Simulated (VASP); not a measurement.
# VO2 (P4_2/mnm) in VASP: single point with PBEsol

Aim: the single point of VO2 with PBEsol.

All numbers are computed with VASP 6.6.1; they aren't measurements. Logs are shortened: lines on timing, memory, paths and dates and some standing lists are left out, and cuts for length are marked.

### Step 1. The cell of the first run

Symmetry: P4_2/mnm, No. 136, tetragonal system. The conventional cell has a = 4.530 Å, b = 4.530 Å, c = 2.869 Å, α = 90.00°, β = 90.00°, γ = 90.00°. V (site symmetry mmm) has 6 O at 1.90 to 1.95 Å within 2.5 Å. Within 2.5 Å of O (site symmetry m2m) lie 3 V at 1.90 to 1.95 Å and 1 O at 2.50 Å.

### Step 2. Single point, PBEsol

File INCAR:

```
SYSTEM = VO2
PREC = Accurate
ENCUT = 520
EDIFF = 1E-6
ISMEAR = -1
SIGMA = 0.05
LREAL = .False.
LASPH = .True.
NELM = 80
ALGO = Normal
ISIF = 2
LWAVE = .False.
LCHARG = .False.
GGA = PS
NBANDS = 34
```

File KPOINTS:

```
regular mesh
0
Gamma
  5 5 8
  0 0 0
```

File POSCAR:

```
VO2
1.0
    4.5300000000      0.0000000000      0.0000000000
    0.0000000000      4.5300000000      0.0000000000
    0.0000000000      0.0000000000      2.8690000000
V O
2 4
Direct
    0.0000000000      0.0000000000      0.0000000000
    0.5000000000      0.5000000000      0.5000000000
    0.3050000000      0.3050000000      0.0000000000
    0.1950000000      0.8050000000      0.5000000000
    0.6950000000      0.6950000000      0.0000000000
    0.8050000000      0.1950000000      0.5000000000
```

Potentials or basis: VASP PAW PBE potentials, release 64 (V_sv, O).

Command:

```console
cat potpaw_PBE.64/V_sv/POTCAR potpaw_PBE.64/O/POTCAR > POTCAR
mpirun -np 1 vasp_std > vasp.out
```

OUTCAR:

```text
SYSTEM = VO2
   PREC = Accurate
   ENCUT = 520
   EDIFF = 1E-6
   ISMEAR = -1
   LREAL = .False.
   LASPH = .True.
   NELM = 80
   ISIF = 2
   GGA = PS

 ion  position               nearest neighbor table
   1  0.000  0.000  0.000-   4 1.90   6 1.90   4 1.90   6 1.90   5 1.95   3 1.95
   2  0.500  0.500  0.500-   3 1.90   5 1.90   3 1.90   5 1.90   4 1.95   6 1.95
   3  0.305  0.305  0.000-   2 1.90   2 1.90   1 1.95
   4  0.195  0.805  0.500-   1 1.90   1 1.90   2 1.95
   5  0.695  0.695  0.000-   2 1.90   2 1.90   1 1.95
   6  0.805  0.195  0.500-   1 1.90   1 1.90   2 1.95

  LATTYP: Found a simple tetragonal cell.
 ALAT       =     4.5300000000
 C/A-ratio  =     0.6333333333

  Lattice vectors:

 A1 = (   4.5300000000,   0.0000000000,   0.0000000000)
 A2 = (   0.0000000000,   4.5300000000,   0.0000000000)
 A3 = (   0.0000000000,   0.0000000000,   2.8690000000)

Analysis of symmetry for initial positions (statically):
=====================================================================
 Subroutine PRICEL returns:
 Original cell was already a primitive cell.

 Routine SETGRP: Setting up the symmetry group for a
 simple tetragonal supercell.

 Subroutine GETGRP returns: Found 16 space group operations
 (whereof  8 operations were pure point group operations)
 out of a pool of 16 trial point group operations.

The static configuration has the point symmetry D_2h.
 The point group associated with its full space group is D_4h.

Analysis of symmetry for dynamics (positions and initial velocities):
=====================================================================
 Subroutine PRICEL returns:
 Original cell was already a primitive cell.

 Routine SETGRP: Setting up the symmetry group for a
 simple tetragonal supercell.

 Subroutine GETGRP returns: Found 16 space group operations
 (whereof  8 operations were pure point group operations)
 out of a pool of 16 trial point group operations.

The dynamic configuration has the point symmetry D_2h.
 The point group associated with its full space group is D_4h.

 Subroutine INISYM returns: Found 16 space group operations
 (whereof  8 operations are pure point group operations),
 and found     1 'primitive' translations

----------------------------------------------------------------------------------------

                                     Primitive cell

  volume of cell :      58.8745

  direct lattice vectors                    reciprocal lattice vectors
     4.530000000  0.000000000  0.000000000     0.220750552  0.000000000  0.000000000
     0.000000000  4.530000000  0.000000000     0.000000000  0.220750552  0.000000000
     0.000000000  0.000000000  2.869000000     0.000000000  0.000000000  0.348553503

  length of vectors
     4.530000000  4.530000000  2.869000000     0.220750552  0.220750552  0.348553503

  position of ions in fractional coordinates (direct lattice)
     0.000000000  0.000000000  0.000000000
     0.500000000  0.500000000  0.500000000
     0.305000000  0.305000000  0.000000000
     0.195000000  0.805000000  0.500000000
     0.695000000  0.695000000  0.000000000
     0.805000000  0.195000000  0.500000000

  ion indices of the primitive-cell ions
   primitive index   ion index
                 1           1
                 2           2
                 3           3
                 4           4
                 5           5
                 6           6

----------------------------------------------------------------------------------------

 KPOINTS: regular mesh

Automatic generation of k-mesh.
 Grid dimensions read from file:
 generate k-points for:    5    5    8

 Generating k-lattice:

  Cartesian coordinates                     Fractional coordinates (reciprocal lattice)
     0.044150110  0.000000000  0.000000000     0.200000000  0.000000000  0.000000000
     0.000000000  0.044150110  0.000000000     0.000000000  0.200000000  0.000000000
     0.000000000  0.000000000  0.043569188     0.000000000  0.000000000  0.125000000

  Length of vectors
     0.044150110  0.044150110  0.043569188

  Shift w.r.t. Gamma in fractional coordinates (k-lattice)
     0.000000000  0.000000000  0.000000000

 Subroutine IBZKPT returns following result:
 ===========================================

 Found     30 irreducible k-points:

 Following reciprocal coordinates:
            Coordinates               Weight
  0.000000  0.000000  0.000000      1.000000
  0.200000  0.000000  0.000000      4.000000
  0.400000  0.000000  0.000000      4.000000
  0.200000  0.200000  0.000000      4.000000
  0.400000  0.200000  0.000000      8.000000
  0.400000  0.400000  0.000000      4.000000
[... 16 lines left out ...]
  0.400000  0.200000  0.375000     16.000000
  0.400000  0.400000  0.375000      8.000000
 [... further k-points ...]
   k-points           NKPTS =     30   k-points in BZ     NKDIM =     30   number of bands    NBANDS=     34
   number of dos      NEDOS =    301   number of ions     NIONS =      6
   total plane-waves  NPLWV =  31104
   dimension x,y,z NGX =    36 NGY =   36 NGZ =   24
   dimension x,y,z NGXF=    72 NGYF=   72 NGZF=   48
   ions per type =               2   4
   NGX,Y,Z   is equivalent  to a cutoff of  13.21, 13.21, 13.91 a.u.
   NGXF,Y,Z  is equivalent  to a cutoff of  26.42, 26.42, 27.81 a.u.
 SYSTEM =  VO2
   PREC   = accura    normal or accurate (medium, high low for compatibility)
   ISTART =      0    job   : 0-new  1-cont  2-samecut
   ICHARG =      2    charge: 1-file 2-atom 10-const
   ISPIN  =      1    spin polarized calculation?
   LNONCOLLINEAR =      F non collinear calculations
   LSORBIT =      F    spin-orbit coupling
   LASPH  =      T    aspherical Exc in radial PAW
   ENCUT  =  520.0 eV  38.22 Ry    6.18 a.u.   8.42  8.42  5.33*2*pi/ulx,y,z
   NELM   =     80;   NELMIN=  2; NELMDL= -5     # of ELM steps
   EDIFF  = 0.1E-05   stopping-criterion for ELM
   LREAL  =      F    real-space projection
   EDIFFG = 0.1E-04   stopping-criterion for IOM
   NSW    =      0    number of steps for IOM
   IBRION =     -1    ionic relax: 0-MD 1-quasi-New 2-CG
   NFREE  =      0    steps in history (QN), initial steepest desc. (CG)
   ISIF   =      2    stress and relaxation
   ISYM   =      2    0-nonsym 1-usesym 2-fastsym
   POTIM  = 0.5000    time-step for ionic-motion
   TEBEG  =    0.0;   TEEND  =   0.0 temperature during run
   PSTRESS=    0.0 pullay stress
   NELECT =      50.0000    total number of electrons
   NUPDOWN=      -1.0000    fix difference up-down
   EMIN   =  10.00;   EMAX   =-10.00  energy-range for DOS
   EFERMI =   0.00;   METHOD = LEGACY
   ISMEAR =    -1;   SIGMA  =   0.05  broadening in eV -4-tet -1-fermi 0-gaus
   EFERMI_NEDOS =   21; number of points for ismear=-14 and -15
   IALGO  =     38    algorithm
   IMIX   =      4    mixing-type and parameters
     AMIX     =   0.40;   BMIX     =  1.00
     AMIX_MAG =   1.60;   BMIX_MAG =  1.00
  volume/ion in A,a.u.               =       9.81        66.22
  Fermi-wavevector in a.u.,A,eV,Ry     =   1.550324  2.929688 32.701671  2.403505
  Thomas-Fermi vector in A             =   2.655004
   LORBIT       =      0    0 simple, 1 ext, 2 COOP (PROOUT), +10 PAW based schemes
   GGA     = PS    functional components
   LHFCALC =     F    Hartree Fock is set to
   AEXX    =    0.0000 exact exchange contribution
   IVDW    =     0    specifies the selected vdW correction
   LEPSILON=     F    determine dielectric tensor
   LRPA    =     F    only Hartree local field effects (RPA)
 non-spin polarized calculation
  energy-cutoff  :      520.00
  volume of cell :       58.87
 maximum number of plane-waves:      1618
 NGX is ok and might be reduce to    36
   NGX = 17   NGY = 17   NGZ = 11

 number of electron      49.9999990 magnetization

 Free energy of the ion-electron system (eV)
  ---------------------------------------------------
  ext. energy  EPLUGINS =         0.00000000
  ---------------------------------------------------
  free energy    TOTEN  =       -54.42639435 eV

  energy without entropy =      -54.37260542  energy(sigma->0) =      -54.39949988

 E-fermi :   6.4913     XC(G=0): -12.0842

 val. band max:        6.4899553148   @ k =   0.4000   0.0000   0.0000
 cond. band min:       6.4995615212   @ k =   0.2000   0.2000   0.1250
 fundamental gap:      0.0096062064
 Fermi energy:         6.4913216886

 k-point     1 :       0.0000    0.0000    0.0000
  band No.  band energies     occupation
      1     -59.0640      2.00000
      2     -59.0537      2.00000
      3     -33.0791      2.00000
      4     -33.0576      2.00000
      5     -32.9663      2.00000
      6     -32.9663      2.00000
[... 26 lines left out ...]
     33      10.7470      0.00000
     34      11.6219      0.00000

 k-point     2 :       0.2000    0.0000    0.0000
  band No.  band energies     occupation
      1     -59.0630      2.00000
      2     -59.0546      2.00000
      3     -33.0770      2.00000
      4     -33.0597      2.00000
      5     -32.9579      2.00000
      6     -32.9573      2.00000
[... 26 lines left out ...]
     33      10.6541      0.00000
     34      11.3666      0.00000

 k-point     3 :       0.4000    0.0000    0.0000
  band No.  band energies     occupation
      1     -59.0604      2.00000
      2     -59.0572      2.00000
      3     -33.0717      2.00000
      4     -33.0650      2.00000
      5     -32.9354      2.00000
      6     -32.9338      2.00000
[... 26 lines left out ...]
     33      10.4719      0.00000
     34      10.6285      0.00000
[... 704 lines left out ...]
 k-point    23 :       0.4000    0.2000    0.3750
  band No.  band energies     occupation
      1     -59.0314      2.00000
      2     -59.0304      2.00000
      3     -33.3687      2.00000
      4     -33.3667      2.00000
      5     -32.9028      2.00000
      6     -32.8972      2.00000
[... 26 lines left out ...]
     33      10.6642      0.00000
     34      11.0756      0.00000

 k-point    24 :       0.4000    0.4000    0.3750
  band No.  band energies     occupation
      1     -59.0311      2.00000
      2     -59.0307      2.00000
      3     -33.3669      2.00000
      4     -33.3660      2.00000
      5     -32.9067      2.00000
      6     -32.9037      2.00000
[... 26 lines left out ...]
     33      10.1383      0.00000
     34      10.6861      0.00000

 [... further k-points ...]

------------------------ aborting loop because EDIFF is reached ----------------------------------------

  FORCE on cell =-STRESS in cart. coord.  units (eV):
  Direction    XX          YY          ZZ          XY          YZ          ZX
  --------------------------------------------------------------------------------------
  -------------------------------------------------------------------------------------
  Total       -0.6796324     -0.6796324     -4.3315083      0.0000000      0.0000000      0.0000000
  in kB      -18.4951429    -18.4951429   -117.8752919      0.0000000      0.0000000      0.0000000
  external PRESSURE =     -51.6218592 kB  Pullay stress =       0.0000000 kB

 VOLUME and BASIS-vectors are now :
 -----------------------------------------------------------------------------
  energy-cutoff  :      520.00
  volume of cell :       58.87
      direct lattice vectors                 reciprocal lattice vectors
     4.530000000  0.000000000  0.000000000     0.220750552  0.000000000  0.000000000
     0.000000000  4.530000000  0.000000000     0.000000000  0.220750552  0.000000000
     0.000000000  0.000000000  2.869000000     0.000000000  0.000000000  0.348553503

 POSITION                                       TOTAL-FORCE (eV/Angst)
 -----------------------------------------------------------------------------------
      0.00000      0.00000      0.00000         0.000000      0.000000      0.000000
      2.26500      2.26500      1.43450         0.000000      0.000000      0.000000
      1.38165      1.38165      0.00000        -0.343498     -0.343498     -0.000000
      0.88335      3.64665      1.43450         0.343498     -0.343498     -0.000000
      3.14835      3.14835      0.00000         0.343498      0.343498      0.000000
      3.64665      0.88335      1.43450        -0.343498      0.343498      0.000000
 -----------------------------------------------------------------------------------
    total drift:                                0.000000      0.000000      0.000000

  FREE ENERGIE OF THE ION-ELECTRON SYSTEM (eV)
  ---------------------------------------------------
  free  energy   TOTEN  =       -54.4263943500 eV

  energy  without entropy=      -54.3726054162  energy(sigma->0) =      -54.39949988
```

Run time: 52 s. Hardware: 1 thread of Intel Xeon 6975P-C, shared host; peak memory 0.2 GiB.

Results:

- Free energy: -54.4264 eV
- Pressure: -5.2 GPa
- Largest force: 0.486 eV/Å
- Band gap on the k mesh: zero (band 25 reaches 7.10 eV, above the bottom of band 26 at 6.09 eV)

Forces in eV/Å, atoms in the order of the input:
```
V    0.000  0.000  0.000
V    0.000  0.000  0.000
O   -0.343 -0.343  0.000
O    0.343 -0.343  0.000
O    0.343  0.343  0.000
O   -0.343  0.343  0.000
```

Caveat: the PAW data sets were made with another functional, which shifts forces and pressure a little; the run has no spin polarisation; semilocal functionals often make such compounds metallic where correlation or magnetic order opens a gap, which also shifts bond lengths.
